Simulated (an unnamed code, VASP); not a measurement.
**Sn3Ge in VASP and in the unnamed code**

```xyz
4
Lattice="0.0000 3.7576 3.7576 3.7576 0.0000 3.7576 3.7576 3.7576 0.0000" Properties=species:S:1:pos:R:3 pbc="T T T"
Sn    3.7576    3.7576    3.7576
Sn    5.6364    5.6364    5.6364
Sn    1.8788    1.8788    1.8788
Ge    0.0000    0.0000    0.0000
```

Change from the starting cell: volume scaled by 1.04.

Alike in both runs: task single point; functional PBE; k mesh 6 × 6 × 6; occupations fermi-dirac, width 0.05 eV; no spin polarisation.

|  | VASP | unnamed code |
| --- | --- | --- |
| version | VASP 6.6.1 | unnamed code |
| potentials or method | VASP PAW PBE potentials, release 64 (Sn_d, Ge_d) | unnamed-code PAW |
| plane-wave cutoff (eV) | 520 | 420 |
| valence electrons in the cell | 56 | 56 |

```tsv
	VASP	unnamed code	unnamed code less VASP
gap on the k mesh at the Fermi level (eV)	none	none	-
pressure (GPa)	-1.5	-1.5	+0.05
```

A gap of «none» marks a metal or a gap that the smearing closes.

Cost of the runs:

- unnamed code: 2.1 s of wall time on 2 threads of an Intel Xeon at 2.6 GHz (Ice Lake), started by `dft run input.yaml --threads 2 --pin off --max-ram 5120MiB --backend cpu --events-out ev --progress --plain --runs-dir out`.

Each time is that of a single run on a host shared with other jobs, which can slow it. A run may also have computed things that aren't shown. The unnamed code was a development build.
